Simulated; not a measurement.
Li3H4F8: nudged elastic band, vacancy jump

Computed with an electronic-structure code, DFT PBE+D3(BJ), scalar-relativistic, plane waves, PAW. Cutoff 420 eV, Γ-centred 6×6×6 k-points, Gaussian smearing of 0.05 eV. No spin polarisation.

5 inner image(s), climbing default, force tolerance 0.05 eV/Å, at most 60 iterations, fixed cell. The cell carries a charge of -1 e on a uniform background, with no finite-size correction, so the barrier is rough in so small a cell.

Time: 15 min on 4 threads of Arm Neoverse V2, with other jobs on the host, peak memory 3 GiB.

Command:
```bash
dft run input.yaml --threads 4 --pin off --max-ram 9216MiB --backend cpu --events-out ev --progress --plain --runs-dir out
```

Input:
```yaml
crystal:
  lattice:
    - [2.9954464521, -1.7294218155, 4.3986576152]
    - [0.0, 3.458843631, 4.3986576152]
    - [-2.9954464521, -1.7294218155, 4.3986576152]
  atoms:
    - { symbol: Li, position: [0.5, 0.0, 0.5] }
    - { symbol: Li, position: [0.0, 0.5, 0.5] }
    - { symbol: Li, position: [0.5, 0.5, 0.0] }
    - { symbol: H, position: [0.5, 0.5, 0.5] }
    - { symbol: H, position: [0.0, 0.5, 0.0] }
    - { symbol: H, position: [0.5, 0.0, 0.0] }
    - { symbol: H, position: [0.0, 0.0, 0.5] }
    - { symbol: F, position: [0.414196144, 0.414196144, 0.414196144] }
    - { symbol: F, position: [0.9029423908, 0.4370135648, 0.9029423908] }
    - { symbol: F, position: [0.4370135648, 0.9029423908, 0.9029423908] }
    - { symbol: F, position: [0.9029423908, 0.9029423908, 0.4370135648] }
    - { symbol: F, position: [0.585803856, 0.585803856, 0.585803856] }
    - { symbol: F, position: [0.0970576092, 0.5629864352, 0.0970576092] }
    - { symbol: F, position: [0.5629864352, 0.0970576092, 0.0970576092] }
    - { symbol: F, position: [0.0970576092, 0.0970576092, 0.5629864352] }
total_charge: -1
basis:
  ecutwfc: 420
kpoints:
  mp_grid: { grid: [6, 6, 6] }
hamiltonian:
  xc: pbe
  dispersion: d3bj
scf:
  occupations: { method: gaussian, width: 0.05 }
output:
  forces: true
neb:
  images: 5
  f_tol: 0.05
  max_iterations: 60
  order_check: false
  final_atoms:
    - { symbol: Li, position: [0.5, 0.0, 0.5] }
    - { symbol: Li, position: [0.0, 0.0, 1.0] }
    - { symbol: Li, position: [0.5, 0.5, 0.0] }
    - { symbol: H, position: [0.5, 0.5, 0.5] }
    - { symbol: H, position: [0.0, 0.5, 0.0] }
    - { symbol: H, position: [0.5, 0.0, 0.0] }
    - { symbol: H, position: [0.0, 0.0, 0.5] }
    - { symbol: F, position: [0.4370136177, 0.4029423722, 0.4029423722] }
    - { symbol: F, position: [0.9029423722, 0.4029423722, 0.9370136177] }
    - { symbol: F, position: [0.4141961448, 0.9141961448, 0.9141961448] }
    - { symbol: F, position: [0.9029423722, 0.9370136177, 0.4029423722] }
    - { symbol: F, position: [0.5629863823, 0.5970576278, 0.5970576278] }
    - { symbol: F, position: [0.0970576278, 0.5970576278, 0.0629863823] }
    - { symbol: F, position: [0.5858038552, 0.0858038552, 0.0858038552] }
    - { symbol: F, position: [0.0970576278, 0.0629863823, 0.5970576278] }
```

Output (its end):
```
...
    - [-2.9954464521, -1.7294218155, 4.3986576152]
  atoms:
    - { symbol: Li, position: [0.5313536891612354, -0.03244244146528108, 0.4675574369572426] }
    - { symbol: Li, position: [-5.836271205206245e-8, 0.25000006577315587, 0.7499999319256954] }
    - { symbol: Li, position: [0.4686462657712211, 0.5324425003110489, 0.032442590982119324] }
    - { symbol: H, position: [0.4999999546150434, 0.47603736667987023, 0.5239626288304973] }
    - { symbol: H, position: [-0.01139261557754731, 0.5285397425958788, 0.0285396777148125] }
    - { symbol: H, position: [0.5000001053002517, 0.023962617665672092, -0.023962636297053447] }
    - { symbol: H, position: [0.011392589195415748, -0.028539767902203944, 0.47146033140996335] }
    - { symbol: F, position: [0.38766557808172397, 0.40529834942624876, 0.4495323607534693] }
    - { symbol: F, position: [0.8435497720182438, 0.4655513578814357, 0.9655529435494679] }
    - { symbol: F, position: [0.3876657569198509, 0.9495322074563609, 0.9052985200948105] }
    - { symbol: F, position: [0.8865089114176795, 0.9190316611056153, 0.4190333519013357] }
    - { symbol: F, position: [0.6123343190849309, 0.5504677872481958, 0.5947014624647069] }
    - { symbol: F, position: [0.11349105676458976, 0.5809683214823622, 0.08096666158779692] }
    - { symbol: F, position: [0.6123344643144117, 0.0947016339338162, 0.050467663740088264] }
    - { symbol: F, position: [0.1564502112956598, 0.03444859780782267, 0.534447074385046] }
```

Self-consistency was reached.

Final band:

```csv
image,s (Å),ΔE (eV)
0,0.000,0.000
1,0.601,0.120
2,1.202,0.359
3,1.808,0.494
4,2.413,0.359
5,3.015,0.120
6,3.616,0.000
```

Highest image over the start 0.494 eV, over the end 0.494 eV. The order of the saddle wasn't checked, and a path that keeps a symmetry can read too high.

By iteration:

| iteration | largest band force component (eV/Å) | highest image (eV) |
| --- | --- | --- |
| 1 | 3.589 | 2.338 |
| 2 | 1.851 | 1.335 |
| 3 | 0.853 | 0.752 |
| 4 | 0.419 | 0.586 |
| 5 | 0.184 | 0.519 |
| 6 | 0.283 | 0.501 |
| 7 | 0.179 | 0.498 |
| 8 | 0.038 | 0.496 |
| 9 | 0.037 | 0.494 |
| 10 | 0.037 | 0.494 |

Images of the last band (Å, true forces in eV/Å):

```xyz
15
Lattice="2.995 -1.729 4.399 0.000 3.459 4.399 -2.995 -1.729 4.399" Properties=species:S:1:pos:R:3:forces:R:3 pbc="T T T" image=0 dE_eV=0.0000
Li    0.000   -1.729    4.399    0.000    0.000    0.000
Li   -1.498    0.865    4.399    0.000    0.000    0.000
Li    1.498    0.865    4.399    0.000    0.000    0.000
H     0.000    0.000    6.598    0.000    0.000    0.000
H     0.000    1.729    2.199    0.000    0.000    0.000
H     1.498   -0.865    2.199    0.000    0.000    0.000
H    -1.498   -0.865    2.199    0.000    0.000    0.000
F     0.000    0.000    5.466    0.000    0.000    0.009
F     0.000   -1.612    9.866    0.000   -0.001    0.001
F    -1.396    0.806    9.866    0.000    0.000    0.001
F     1.396    0.806    9.866    0.000    0.000    0.001
F     0.000    0.000    7.730    0.000    0.000   -0.009
F     0.000    1.612    3.330    0.000    0.001   -0.001
F     1.396   -0.806    3.330    0.000    0.000   -0.001
F    -1.396   -0.806    3.330    0.000    0.000   -0.001
15
Lattice="2.995 -1.729 4.399 0.000 3.459 4.399 -2.995 -1.729 4.399" Properties=species:S:1:pos:R:3:forces:R:3 pbc="T T T" image=1 dE_eV=0.1205
Li    0.101   -1.764    4.331   -0.038    0.001    0.020
Li   -1.706    0.505    4.399    0.144    0.250    0.000
Li    1.417    0.935    4.467    0.020   -0.033   -0.020
H    -0.039   -0.068    6.598    0.007    0.012    0.000
H    -0.080    1.752    2.324    0.005   -0.043   -0.050
H     1.543   -0.787    2.199   -0.022   -0.039    0.000
H    -1.439   -0.923    2.075   -0.039   -0.017    0.050
F    -0.101   -0.018    5.467    0.046   -0.014    0.001
F    -0.165   -1.583    9.934    0.086   -0.032   -0.035
F    -1.407    0.904    9.860    0.022   -0.063   -0.004
F     1.405    0.798    9.804   -0.015   -0.059    0.005
F     0.035   -0.097    7.729   -0.036    0.033   -0.001
F    -0.012    1.615    3.392   -0.044   -0.042   -0.005
F     1.486   -0.766    3.336   -0.066   -0.013    0.004
F    -1.288   -0.934    3.262   -0.070    0.058    0.035
15
Lattice="2.995 -1.729 4.399 0.000 3.459 4.399 -2.995 -1.729 4.399" Properties=species:S:1:pos:R:3:forces:R:3 pbc="T T T" image=2 dE_eV=0.3591
Li    0.152   -1.802    4.294   -0.007   -0.011   -0.007
Li   -1.960    0.064    4.399    0.169    0.292    0.000
Li    1.359    0.960    4.504   -0.006   -0.012    0.007
H    -0.062   -0.108    6.598   -0.006   -0.010    0.000
H    -0.114    1.785    2.391   -0.004   -0.035   -0.043
H     1.560   -0.757    2.199   -0.019   -0.034    0.000
H    -1.393   -0.936    2.008   -0.028   -0.020    0.043
F    -0.190   -0.022    5.469   -0.009    0.007    0.007
F    -0.309   -1.557    9.982    0.038   -0.043   -0.026
F    -1.458    0.974    9.858    0.043   -0.069   -0.008
F     1.409    0.874    9.781   -0.020   -0.039   -0.013
F     0.076   -0.175    7.727    0.011   -0.005   -0.007
F     0.052    1.657    3.415   -0.024   -0.037    0.013
F     1.572   -0.776    3.337   -0.081    0.003    0.008
F    -1.194   -1.046    3.214   -0.056    0.011    0.026
15
Lattice="2.995 -1.729 4.399 0.000 3.459 4.399 -2.995 -1.729 4.399" Properties=species:S:1:pos:R:3:forces:R:3 pbc="T T T" image=3 dE_eV=0.4942
Li    0.191   -1.840    4.251   -0.003    0.002   -0.021
Li   -2.247   -0.432    4.399    0.000    0.000    0.000
Li    1.307    0.975    4.546    0.003   -0.002    0.021
H    -0.072   -0.124    6.598   -0.003   -0.005    0.000
H    -0.120    1.798    2.400   -0.012    0.007    0.036
H     1.570   -0.740    2.199    0.003    0.005    0.000
H    -1.378   -0.934    1.998    0.012   -0.007   -0.036
F    -0.185   -0.046    5.465    0.008    0.005    0.007
F    -0.365   -1.518   10.005   -0.029    0.017    0.016
F    -1.551    1.048    9.864   -0.001   -0.009    0.007
F     1.400    0.921    9.785    0.011   -0.006    0.023
F     0.053   -0.183    7.731    0.001    0.009   -0.007
F     0.097    1.673    3.411   -0.011    0.006   -0.023
F     1.683   -0.819    3.332   -0.008   -0.005   -0.007
F    -1.132   -1.076    3.191    0.029   -0.017   -0.016
15
Lattice="2.995 -1.729 4.399 0.000 3.459 4.399 -2.995 -1.729 4.399" Properties=species:S:1:pos:R:3:forces:R:3 pbc="T T T" image=4 dE_eV=0.3591
Li    0.139   -1.825    4.294    0.006    0.012   -0.007
Li   -2.533   -0.928    4.399   -0.169   -0.292    0.000
Li    1.346    0.937    4.504    0.007    0.011    0.007
H    -0.062   -0.107    6.598    0.019    0.034    0.000
H    -0.105    1.800    2.391    0.028    0.020   -0.043
H     1.560   -0.757    2.199    0.006    0.010    0.000
H    -1.384   -0.920    2.008    0.004    0.035    0.043
F    -0.075   -0.089    5.460    0.081   -0.003   -0.008
F    -0.304   -1.548    9.982    0.056   -0.011   -0.026
F    -1.574    1.040    9.868   -0.011    0.005    0.007
F     1.445    0.937    9.781    0.024    0.037   -0.013
F    -0.040   -0.109    7.736   -0.043    0.069    0.008
F     0.089    1.720    3.415    0.020    0.039    0.013
F     1.688   -0.843    3.328    0.009   -0.007   -0.007
F    -1.189   -1.037    3.214   -0.038    0.043    0.026
15
Lattice="2.995 -1.729 4.399 0.000 3.459 4.399 -2.995 -1.729 4.399" Properties=species:S:1:pos:R:3:forces:R:3 pbc="T T T" image=5 dE_eV=0.1205
Li    0.080   -1.800    4.331   -0.020    0.033    0.020
Li   -2.788   -1.369    4.399   -0.144   -0.250    0.000
Li    1.397    0.899    4.467    0.038   -0.001   -0.020
H    -0.045   -0.078    6.598    0.022    0.039    0.000
H    -0.059    1.787    2.324    0.039    0.017   -0.050
H     1.537   -0.797    2.199   -0.007   -0.012    0.000
H    -1.418   -0.887    2.075   -0.005    0.043    0.050
F     0.012   -0.098    5.462    0.066    0.013   -0.004
F    -0.210   -1.660    9.934    0.070   -0.058   -0.035
F    -1.533    0.961    9.866    0.036   -0.033    0.001
F     1.509    0.979    9.804    0.044    0.042    0.005
F    -0.091   -0.039    7.734   -0.022    0.063    0.004
F     0.093    1.797    3.392    0.015    0.059   -0.005
F     1.599   -0.846    3.330   -0.046    0.014   -0.001
F    -1.333   -1.011    3.262   -0.086    0.032    0.035
15
Lattice="2.995 -1.729 4.399 0.000 3.459 4.399 -2.995 -1.729 4.399" Properties=species:S:1:pos:R:3:forces:R:3 pbc="T T T" image=6 dE_eV=0.0000
Li    0.000   -1.729    4.399    0.000    0.000    0.000
Li   -2.995   -1.729    4.399    0.000    0.000    0.000
Li    1.498    0.865    4.399    0.000    0.000    0.000
H     0.000    0.000    6.598    0.000    0.000    0.000
H     0.000    1.729    2.199    0.000    0.000    0.000
H     1.498   -0.865    2.199    0.000    0.000    0.000
H    -1.498   -0.865    2.199    0.000    0.000    0.000
F     0.102   -0.059    5.467    0.000    0.000    0.001
F    -0.102   -1.788    9.866    0.000    0.000    0.001
F    -1.498    0.865    9.864    0.000    0.000    0.009
F     1.498    0.983    9.866    0.000   -0.001    0.001
F    -0.102    0.059    7.729    0.000    0.000   -0.001
F     0.102    1.788    3.330    0.000    0.000   -0.001
F     1.498   -0.865    3.332    0.000    0.000   -0.009
F    -1.498   -0.983    3.330    0.000    0.001   -0.001
```